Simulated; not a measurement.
P: the effect of target pressure

Crystal: P.

```xyz
2
Lattice="1.7257 0.9963 3.1297 -1.7257 0.9963 3.1297 0.0000 -1.9927 3.1297" Properties=species:S:1:pos:R:3 pbc="T T T"
P     0.0000    0.0000    7.2570
P     0.0000    0.0000    2.1321
```

This isn't the form of P at room conditions, which is orthorhombic.

Alike in all runs:

| Property | Result |
| --- | --- |
| Program | unnamed code |
| Task | relaxation of cell and atoms |
| Functional | r2SCAN |
| Potentials or basis | built-in PAW |
| Cutoff | 500 eV (not typed: the program's choice for these potentials) |
| k mesh | 9 × 9 × 9 |
| Occupations | fermi-dirac, width 0.05 eV |
| Spin | no spin polarisation |

Each run relaxes the cell or the atoms first.

Q: One run gave: relaxed volume 12.27 Å³/atom. Which target pressure did it use?
A. 10 GPa
B. 30 GPa
C. 2 GPa
D. 20 GPa
E. 5 GPa

A: B.

| target pressure | relaxed volume (Å³/atom) |
| --- | --- |
| 0 GPa | 16.24 |
| 2 GPa | 15.62 |
| 5 GPa | 14.83 |
| 10 GPa | 13.66 |
| 20 GPa | 12.87 |
| 30 GPa | 12.27 |

Caveats: the plane-wave basis is chosen anew once the cell has moved, so the energies of steps on either side of that aren't comparable; the PAW data sets come from PBE, with cores solved anew for the run's functional, which leaves a small shift of forces and pressure; the volume moved by over 15 % (some runs).

Run times: 6 timed runs behind this (r2SCAN cell relaxation; inputs of 2 atoms) needed 2.9 to 8.1 s of wall time each (median 5.8 s), on 2 threads of AMD EPYC 9R45 (Zen 5). Launch command: `dft run input.yaml --threads 2 --pin off --max-ram 5632MiB --backend cpu --events-out ev --progress --plain --runs-dir out`. The hosts were shared with other jobs. The program was a development build.
